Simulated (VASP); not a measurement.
# BeS (F-43m) in VASP: further runs, part 2 of 2

VASP 6.6.1.

### 4 Core levels, PW91, collinear spin, random start

Contents of INCAR:

```
SYSTEM = BeS
  ALGO = Fast
  EDIFF = 1E-7
  ENCUT = 900
  GGA = 91
  ICORELEVEL = 1
  ISIF = 2
  ISMEAR = -1
  ISPIN = 2
  LASPH = .True.
  LCHARG = .False.
  LORBIT = 11
  LREAL = .False.
  LWAVE = .False.
  MAGMOM = 0.36 -0.4 -0.24 -0.47 0 0 0 0
  NELM = 80
  PREC = Accurate
  SIGMA = 0.02
```

Contents of BeS.cif:

```cif
data_BeS
_cell_length_a 4.85000000
_cell_length_b 4.85000000
_cell_length_c 4.85000000
_cell_angle_alpha 90.00000000
_cell_angle_beta 90.00000000
_cell_angle_gamma 90.00000000
_space_group_name_H-M_alt 'F-43m'
_space_group_name_Hall 'F -4 2 3'
_space_group_IT_number 216
loop_
_space_group_symop_operation_xyz
'x,y,z'
'y,-x,-z'
'-x,-y,z'
'-y,x,-z'
'x,-y,-z'
'y,x,z'
'-x,y,-z'
'-y,-x,z'
'z,x,y'
'-z,y,-x'
'z,-x,-y'
'-z,-y,x'
'-z,x,-y'
'z,y,x'
'-z,-x,y'
'z,-y,-x'
'y,z,x'
'-x,-z,y'
'-y,z,-x'
'x,-z,-y'
'-y,-z,x'
'x,z,y'
'y,-z,-x'
'-x,z,-y'
'x,y+1/2,z+1/2'
'y,-x+1/2,-z+1/2'
'-x,-y+1/2,z+1/2'
'-y,x+1/2,-z+1/2'
'x,-y+1/2,-z+1/2'
'y,x+1/2,z+1/2'
'-x,y+1/2,-z+1/2'
'-y,-x+1/2,z+1/2'
'z,x+1/2,y+1/2'
'-z,y+1/2,-x+1/2'
'z,-x+1/2,-y+1/2'
'-z,-y+1/2,x+1/2'
'-z,x+1/2,-y+1/2'
'z,y+1/2,x+1/2'
'-z,-x+1/2,y+1/2'
'z,-y+1/2,-x+1/2'
'y,z+1/2,x+1/2'
'-x,-z+1/2,y+1/2'
'-y,z+1/2,-x+1/2'
'x,-z+1/2,-y+1/2'
'-y,-z+1/2,x+1/2'
'x,z+1/2,y+1/2'
'y,-z+1/2,-x+1/2'
'-x,z+1/2,-y+1/2'
'x+1/2,y,z+1/2'
'y+1/2,-x,-z+1/2'
'-x+1/2,-y,z+1/2'
'-y+1/2,x,-z+1/2'
'x+1/2,-y,-z+1/2'
'y+1/2,x,z+1/2'
'-x+1/2,y,-z+1/2'
'-y+1/2,-x,z+1/2'
'z+1/2,x,y+1/2'
'-z+1/2,y,-x+1/2'
'z+1/2,-x,-y+1/2'
'-z+1/2,-y,x+1/2'
'-z+1/2,x,-y+1/2'
'z+1/2,y,x+1/2'
'-z+1/2,-x,y+1/2'
'z+1/2,-y,-x+1/2'
'y+1/2,z,x+1/2'
'-x+1/2,-z,y+1/2'
'-y+1/2,z,-x+1/2'
'x+1/2,-z,-y+1/2'
'-y+1/2,-z,x+1/2'
'x+1/2,z,y+1/2'
'y+1/2,-z,-x+1/2'
'-x+1/2,z,-y+1/2'
'x+1/2,y+1/2,z'
'y+1/2,-x+1/2,-z'
'-x+1/2,-y+1/2,z'
'-y+1/2,x+1/2,-z'
'x+1/2,-y+1/2,-z'
'y+1/2,x+1/2,z'
'-x+1/2,y+1/2,-z'
'-y+1/2,-x+1/2,z'
'z+1/2,x+1/2,y'
'-z+1/2,y+1/2,-x'
'z+1/2,-x+1/2,-y'
'-z+1/2,-y+1/2,x'
'-z+1/2,x+1/2,-y'
'z+1/2,y+1/2,x'
'-z+1/2,-x+1/2,y'
'z+1/2,-y+1/2,-x'
'y+1/2,z+1/2,x'
'-x+1/2,-z+1/2,y'
'-y+1/2,z+1/2,-x'
'x+1/2,-z+1/2,-y'
'-y+1/2,-z+1/2,x'
'x+1/2,z+1/2,y'
'y+1/2,-z+1/2,-x'
'-x+1/2,z+1/2,-y'
loop_
_atom_site_label
_atom_site_type_symbol
_atom_site_symmetry_multiplicity
_atom_site_Wyckoff_symbol
_atom_site_fract_x
_atom_site_fract_y
_atom_site_fract_z
_atom_site_occupancy
S1 S 4 c 0.2500000000 0.2500000000 0.2500000000 1
Be1 Be 4 a 0.0000000000 0.0000000000 0.0000000000 1
```

Contents of KPOINTS:

```
k-points
0
Gamma
  6 6 6
  0 0 0
```

Contents of POSCAR:

```
S  Be
 1.0000000000000000
     4.8499999999999996    0.0000000000000000    0.0000000000000000
     0.0000000000000000    4.8499999999999996    0.0000000000000000
     0.0000000000000000    0.0000000000000000    4.8499999999999996
 S   Be 
   4   4
Cartesian
  1.2124999999999999  1.2124999999999999  1.2124999999999999
  1.2124999999999999  3.6374999999999997  3.6374999999999997
  3.6374999999999997  3.6374999999999997  1.2124999999999999
  3.6374999999999997  1.2124999999999999  3.6374999999999997
  0.0000000000000000  0.0000000000000000  0.0000000000000000
  0.0000000000000000  2.4249999999999998  2.4249999999999998
  2.4249999999999998  0.0000000000000000  2.4249999999999998
  2.4249999999999998  2.4249999999999998  0.0000000000000000
```

Potentials or basis: VASP PAW PBE potentials, release 64 (S_h, Be).

Run with:

```sh
> ase convert -i cif -o vasp BeS.cif POSCAR
> cat potpaw_PBE.64/S_h/POTCAR potpaw_PBE.64/Be/POTCAR > POTCAR
> mpirun -np 1 vasp_std > vasp.out
```

OUTCAR:

```text
SYSTEM = BeS
   EDIFF = 1E-7
   ENCUT = 900
   GGA = 91
   ISIF = 2
   ISMEAR = -1
   ISPIN = 2
   LASPH = .True.
   LORBIT = 11
   LREAL = .False.
   NELM = 80
   PREC = Accurate

 ion  position               nearest neighbor table
   1  0.250  0.250  0.250-   5 2.10   6 2.10   7 2.10   8 2.10
   2  0.250  0.750  0.750-   5 2.10   6 2.10   7 2.10   8 2.10
   3  0.750  0.750  0.250-   5 2.10   6 2.10   7 2.10   8 2.10
   4  0.750  0.250  0.750-   5 2.10   6 2.10   7 2.10   8 2.10
   5  0.000  0.000  0.000-   1 2.10   2 2.10   3 2.10   4 2.10
   6  0.000  0.500  0.500-   1 2.10   2 2.10   3 2.10   4 2.10
   7  0.500  0.000  0.500-   1 2.10   2 2.10   3 2.10   4 2.10
   8  0.500  0.500  0.000-   1 2.10   2 2.10   3 2.10   4 2.10

[... 558 lines left out ...]
      3.63750      1.21250      3.63750         0.000000      0.000000     -0.000000
      0.00000      0.00000      0.00000        -0.000004     -0.000004     -0.000006
      0.00000      2.42500      2.42500        -0.000004      0.000004      0.000006
      2.42500      0.00000      2.42500         0.000004     -0.000004      0.000006
      2.42500      2.42500      0.00000         0.000004      0.000004     -0.000006
 -----------------------------------------------------------------------------------
    total drift:                               -0.000000     -0.000000      0.000000

  FREE ENERGIE OF THE ION-ELECTRON SYSTEM (eV)
  ---------------------------------------------------
  free  energy   TOTEN  =       -40.2120385288 eV

  energy  without entropy=      -40.2120385288  energy(sigma->0) =      -40.21203853

 total charge

# of ion       s       p       d       tot
------------------------------------------
    1        0.789   1.355   0.000   2.144
    2        0.789   1.355   0.000   2.144
    3        0.789   1.355   0.000   2.144
    4        0.789   1.355   0.000   2.144
    5        0.388   0.657   0.000   1.045
    6        0.388   0.657   0.000   1.045
    7        0.388   0.657   0.000   1.045
    8        0.388   0.657   0.000   1.045
--------------------------------------------------
tot          4.708   8.047   0.000  12.754

 magnetization (x)

# of ion       s       p       d       tot
------------------------------------------
    1        0.000   0.000   0.000   0.000
    2       -0.000  -0.000   0.000  -0.000
    3       -0.000  -0.000   0.000  -0.000
    4       -0.000  -0.000   0.000  -0.000
    5       -0.000  -0.000   0.000  -0.000
    6       -0.000  -0.000   0.000  -0.000
    7       -0.000  -0.000   0.000  -0.000
    8       -0.000  -0.000   0.000  -0.000
--------------------------------------------------
tot         -0.000  -0.000   0.000  -0.000
```

It took 12 min on 1 thread of Intel Xeon Platinum 8488C (Sapphire Rapids), shared host; peak memory 0.72 GiB.

Results:

```
Free energy                                           : -40.2120 eV
Pressure                                              : 1.6 GPa
Band gap on the k mesh                                : 3.12 eV
Net moment                                            : 0.00 μB per cell
Valence electrons inside the program's atomic spheres : S 2.14; Be 1.04
```

Levels at points of the mesh, in eV from the valence-band top:
Spin up:
| k point | band 14 | band 15 | band 16 | band 17 | band 18 | band 19 |
| --- | --- | --- | --- | --- | --- | --- |
| (0.00, 0.00, 0.00) | 0.00 | 0.00 | 0.00 | 3.12 | 3.12 | 3.12 |
| (0.50, 0.00, 0.00) | -1.61 | -1.61 | -1.61 | 4.46 | 4.46 | 6.47 |
| (0.00, 0.50, 0.00) | -1.61 | -1.61 | -1.61 | 4.46 | 4.46 | 6.47 |
| (0.00, 0.00, 0.50) | -1.61 | -1.61 | -1.61 | 4.46 | 4.46 | 6.47 |
| (0.50, 0.50, 0.00) | -1.11 | -1.11 | -1.11 | 5.87 | 5.87 | 5.87 |
| (0.00, 0.50, 0.50) | -1.11 | -1.11 | -1.11 | 5.87 | 5.87 | 5.87 |
| (0.50, 0.00, 0.50) | -1.11 | -1.11 | -1.11 | 5.87 | 5.87 | 5.87 |
| (0.50, 0.50, 0.50) | -1.03 | -1.03 | -1.03 | 5.48 | 5.48 | 5.48 |
Spin down:
| k point | band 12 | band 13 | band 14 | band 15 | band 16 | band 17 | band 18 | band 19 | band 20 | band 21 |
| --- | --- | --- | --- | --- | --- | --- | --- | --- | --- | --- |
| (0.00, 0.00, 0.00) | -2.63 | -2.63 | 0.00 | 0.00 | 0.00 | 3.12 | 3.12 | 3.12 | 4.92 | 4.92 |
| (0.50, 0.00, 0.00) | -2.73 | -1.61 | -1.61 | -1.61 | -1.61 | 4.46 | 4.46 | 6.47 | 6.55 | 6.61 |
| (0.00, 0.50, 0.00) | -2.73 | -1.61 | -1.61 | -1.61 | -1.61 | 4.46 | 4.46 | 6.47 | 6.59 | 6.61 |
| (0.00, 0.00, 0.50) | -2.73 | -1.61 | -1.61 | -1.61 | -1.61 | 4.46 | 4.46 | 6.47 | 6.49 | 6.61 |
| (0.50, 0.50, 0.00) | -3.09 | -1.11 | -1.11 | -1.11 | -1.11 | 5.87 | 5.87 | 5.87 | 5.87 | 7.87 |
| (0.00, 0.50, 0.50) | -3.09 | -1.11 | -1.11 | -1.11 | -1.11 | 5.87 | 5.87 | 5.87 | 5.87 | 7.86 |
| (0.50, 0.00, 0.50) | -3.09 | -1.11 | -1.11 | -1.11 | -1.11 | 5.87 | 5.87 | 5.87 | 5.87 | 7.87 |
| (0.50, 0.50, 0.50) | -1.03 | -1.03 | -1.03 | -1.03 | -1.03 | 5.48 | 5.48 | 5.48 | 5.48 | 6.57 |

Core levels (eV, on the scale of the bands):
| atom | levels |
| --- | --- |
| 1 S | 1s -2393.3, 2s -199.5, 2p -144.3 |
| 2 S | 1s -2393.3, 2s -199.5, 2p -144.3 |
| 3 S | 1s -2393.3, 2s -199.5, 2p -144.3 |
| 4 S | 1s -2393.3, 2s -199.5, 2p -144.3 |
| 5 Be | 1s -94.5 |
| 6 Be | 1s -94.5 |

Caveat: the PAW data sets were made with another functional, which shifts forces and pressure a little.

### 5 Band structure, PBE+rVV10 (volume scaled by 1.25)

Contents of INCAR:

```
PREC = Accurate
ENCUT = 520
EDIFF = 1E-6
ISMEAR = 0
SIGMA = 0.01
LREAL = False
LASPH = True
NELM = 100
ALGO = Fast
ISIF = 2
LWAVE = False
LCHARG = False
GGA = PE
LUSE_VDW = True
IVDW_NL = 2
BPARAM = 10.0
CPARAM = 0.0093
MAXMIX = 10
ADDGRID = True
```

Contents of KPOINTS:

```
Automatic mesh
0
Gamma
  9 9 9
```

Contents of POSCAR:

```
BeS
1.0
    0.0000000000      2.6122520617      2.6122520617
    2.6122520617      0.0000000000      2.6122520617
    2.6122520617      2.6122520617      0.0000000000
S Be
1 1
Direct
    0.7500000000      0.7500000000      0.7500000000
    0.0000000000      0.0000000000      0.0000000000
```

Contents of KPOINTS_OPT:

```
path GXWKGLUWLK,UX
20
line-mode
reciprocal
 0.0000000000  0.0000000000  0.0000000000  G
 0.5000000000  0.0000000000  0.5000000000  X

 0.5000000000  0.0000000000  0.5000000000  X
 0.5000000000  0.2500000000  0.7500000000  W

 0.5000000000  0.2500000000  0.7500000000  W
 0.3750000000  0.3750000000  0.7500000000  K

 0.3750000000  0.3750000000  0.7500000000  K
 0.0000000000  0.0000000000  0.0000000000  G

 0.0000000000  0.0000000000  0.0000000000  G
 0.5000000000  0.5000000000  0.5000000000  L

 0.5000000000  0.5000000000  0.5000000000  L
 0.6250000000  0.2500000000  0.6250000000  U

 0.6250000000  0.2500000000  0.6250000000  U
 0.5000000000  0.2500000000  0.7500000000  W

 0.5000000000  0.2500000000  0.7500000000  W
 0.5000000000  0.5000000000  0.5000000000  L

 0.5000000000  0.5000000000  0.5000000000  L
 0.3750000000  0.3750000000  0.7500000000  K

 0.6250000000  0.2500000000  0.6250000000  U
 0.5000000000  0.0000000000  0.5000000000  X
```

Potentials or basis: VASP PAW PBE potentials, release 54 (S, Be).

Run with:

```sh
> cat potpaw_PBE.54/S/POTCAR potpaw_PBE.54/Be/POTCAR > POTCAR
> mpirun -np 1 vasp_std > vasp.out
```

It took 47 s on 1 thread of Intel Xeon Platinum 8559C (Emerald Rapids), shared host; peak memory 0.27 GiB.

The run converged. Its results:

```yaml
Free_energy: -9.5093 eV
Pressure: -13.6 GPa
Band_gap_on_the_k_mesh: 3.49 eV, indirect (least direct gap 4.08 eV)
Band_gap_along_the_path: 3.41 eV, indirect (least direct gap 4.08 eV)
```

Levels at the corners of the path, in eV from the valence-band top:
| point | band 2 | band 3 | band 4 | band 5 | band 6 | band 7 |
| --- | --- | --- | --- | --- | --- | --- |
| Γ | 0.00 | 0.00 | 0.00 | 4.08 | 5.64 | 5.64 |
| X | -4.02 | -1.97 | -1.97 | 3.41 | 4.91 | 10.99 |
| X | -4.02 | -1.97 | -1.97 | 3.41 | 4.91 | 10.99 |
| W | -3.49 | -2.86 | -2.44 | 6.17 | 7.51 | 7.56 |
| W | -3.49 | -2.86 | -2.44 | 6.17 | 7.51 | 7.56 |
| K | -3.68 | -3.04 | -1.63 | 4.44 | 6.96 | 9.43 |
| K | -3.68 | -3.04 | -1.63 | 4.44 | 6.96 | 9.43 |
| Γ | 0.00 | 0.00 | 0.00 | 4.08 | 5.64 | 5.64 |
| Γ | 0.00 | 0.00 | 0.00 | 4.08 | 5.64 | 5.64 |
| L | -4.53 | -0.77 | -0.77 | 4.61 | 6.47 | 6.47 |
| L | -4.53 | -0.77 | -0.77 | 4.61 | 6.47 | 6.47 |
| U | -3.68 | -3.04 | -1.63 | 4.44 | 6.96 | 9.43 |
| U | -3.68 | -3.04 | -1.63 | 4.44 | 6.96 | 9.43 |
| W | -3.49 | -2.86 | -2.44 | 6.17 | 7.51 | 7.56 |
| W | -3.49 | -2.86 | -2.44 | 6.17 | 7.51 | 7.56 |
| L | -4.53 | -0.77 | -0.77 | 4.61 | 6.47 | 6.47 |
| L | -4.53 | -0.77 | -0.77 | 4.61 | 6.47 | 6.47 |
| K | -3.68 | -3.04 | -1.63 | 4.44 | 6.96 | 9.43 |
| U | -3.68 | -3.04 | -1.63 | 4.44 | 6.96 | 9.43 |
| X | -4.02 | -1.97 | -1.97 | 3.41 | 4.91 | 10.99 |

### 6 Density of states, RPBE (atoms moved at random, drawn with an rms of 0.1 Å)

Contents of run.py:

```python
from ase.calculators.vasp import Vasp
from ase.dft.dos import DOS
from ase.io import read

atoms = read('POSCAR')
calc = Vasp(
    directory='calc',
    xc='rpbe',
    pp='PBE',
    setups='minimal',
    prec='Accurate',
    encut=500,
    ediff=1e-06,
    ismear=0,
    sigma=0.05,
    lreal=False,
    lasph=True,
    nelm=60,
    algo='Fast',
    isif=2,
    lwave=False,
    lcharg=False,
    lorbit=11,
    kpts=[9, 9, 9],
    gamma=True,
)
atoms.calc = calc

print('energy (eV):', atoms.get_potential_energy())
print('free energy (eV):', atoms.get_potential_energy(force_consistent=True))
print('forces (eV/A):')
print(atoms.get_forces())
print('stress (eV/A^3, Voigt):', atoms.get_stress())
print('Fermi level (eV):', calc.get_fermi_level())
dos = DOS(calc, width=0.1, window=(-10, 10), npts=301)
print('E - E_F (eV), DOS (1/eV)')
for e, g in zip(dos.get_energies(), dos.get_dos()):
    print(f'{e:8.3f} {g:10.4f}')
```

Contents of POSCAR:

```
BeS
1.0
    0.0000000000      2.4250000000      2.4250000000
    2.4250000000      0.0000000000      2.4250000000
    2.4250000000      2.4250000000      0.0000000000
S Be
1 1
Direct
    0.7549210000      0.7521170000      0.7246920000
    0.0273160000     -0.0169840000      0.0085420000
```

Potentials or basis: VASP PAW PBE potentials, release 64 (S, Be).

Run with:

```sh
> python run.py
```

Run time: 56 s. Hardware: 1 thread of Intel Xeon Platinum 8559C (Emerald Rapids), shared host; peak memory 0.21 GiB.

Results (log left out):

```
Free energy                                           : -9.3235 eV
Pressure                                              : 4.9 GPa
Largest force                                         : 1.178 eV/Å
Band gap on the k mesh                                : 2.85 eV, indirect (least direct gap 5.21 eV)
Valence electrons inside the program's atomic spheres : S 3.86; Be 1.05
```

Forces on the atoms (eV/Å):
```
S    0.284  1.141 -0.078
Be  -0.284 -1.141  0.078
```

Stress tensor (GPa, compression positive):
```
 5.11  0.33 -3.66
 0.33  4.35 -0.87
-3.66 -0.87  5.17
```

Levels at points of the mesh, in eV from the valence-band top:
| k point | band 2 | band 3 | band 4 | band 5 | band 6 | band 7 |
| --- | --- | --- | --- | --- | --- | --- |
| (0.00, 0.00, 0.00) | -0.93 | -0.37 | 0.00 | 5.21 | 5.23 | 5.57 |

States per cell in windows of 1 eV (zero at the valence-band top; states under -8 eV left out):
| from (eV) | total | S1_p | Be2_p | Be2_s | S1_s | S1_d | Be2_d |
| --- | --- | --- | --- | --- | --- | --- | --- |
| -8.0 | 0.00 | 0.00 | 0.00 | 0.00 | 0.00 | 0.00 | 0.00 |
| -7.0 | 0.04 | 0.01 | 0.00 | 0.01 | 0.00 | 0.00 | 0.00 |
| -6.0 | 0.78 | 0.26 | 0.04 | 0.10 | 0.01 | 0.00 | 0.00 |
| -5.0 | 1.08 | 0.39 | 0.07 | 0.12 | 0.02 | 0.00 | 0.00 |
| -4.0 | 0.99 | 0.40 | 0.11 | 0.05 | 0.01 | 0.00 | 0.00 |
| -3.0 | 1.71 | 0.77 | 0.22 | 0.04 | 0.01 | 0.00 | 0.00 |
| -2.0 | 1.10 | 0.55 | 0.13 | 0.01 | 0.00 | 0.00 | 0.00 |
| -1.0 | 0.29 | 0.16 | 0.02 | 0.00 | 0.00 | 0.00 | 0.00 |
| 0.0 | 0.00 | 0.00 | 0.00 | 0.00 | 0.00 | 0.00 | 0.00 |
| 1.0 | 0.00 | 0.00 | 0.00 | 0.00 | 0.00 | 0.00 | 0.00 |
| 2.0 | 0.01 | 0.00 | 0.00 | 0.00 | 0.00 | 0.00 | 0.00 |
| 3.0 | 0.23 | 0.01 | 0.04 | 0.01 | 0.01 | 0.00 | 0.00 |
| 4.0 | 0.53 | 0.02 | 0.09 | 0.03 | 0.02 | 0.00 | 0.00 |
| 5.0 | 1.61 | 0.08 | 0.32 | 0.12 | 0.06 | 0.00 | 0.00 |
| 6.0 | 1.48 | 0.12 | 0.27 | 0.11 | 0.05 | 0.00 | 0.00 |
| 7.0 | 1.09 | 0.13 | 0.19 | 0.07 | 0.03 | 0.00 | 0.00 |

Caveat: the PAW data sets were made with another functional, which shifts forces and pressure a little; an odd mesh through Γ misses points on the zone boundary, where band edges often lie.

### 7 Overview

| task | level | potentials or basis | spin | cell | k mesh | cutoff (eV) | smearing | ladder | other keys | gap on the mesh (eV) | pressure (GPa) |
| --- | --- | --- | --- | --- | --- | --- | --- | --- | --- | --- | --- |
| band structure | PBEsol | VASP PAW PBE potentials, release 64 (S, Be) | off | as given | 10 × 10 × 10 | 520 | gaussian 0.02 eV | free | - | 2.93 | - |
| band structure | TB-mBJ | VASP PAW PBE potentials, release 64 (S, Be) | off | as given | 10 × 10 × 10 | 520 | gaussian 0.02 eV | free | - | 4.35 | - |
| core levels | PW91 | VASP PAW PBE potentials, release 64 (S_h, Be) | collinear, random start | as given | 6 × 6 × 6 | 900 | fermi-dirac 0.02 eV | - | - | 3.12 | 1.6 |
| band structure | PBE+rVV10 | VASP PAW PBE potentials, release 54 (S, Be) | off | volume scaled by 1.25 | 9 × 9 × 9 | 520 | gaussian 0.01 eV | - | MAXMIX = 10; ADDGRID = yes | 3.49 | -13.6 |
| density of states | RPBE | VASP PAW PBE potentials, release 64 (S, Be) | off | atoms moved at random, drawn with an rms of 0.1 Å | 9 × 9 × 9 | 500 | gaussian 0.05 eV | - | - | 2.85 | 4.9 |

Caveats: the PAW data sets were made with another functional, which shifts forces and pressure a little (some runs); an odd mesh through Γ misses points on the zone boundary, where band edges often lie (some runs).

Total energies depend on the potentials used, so only differences within one code and one set of settings carry meaning.
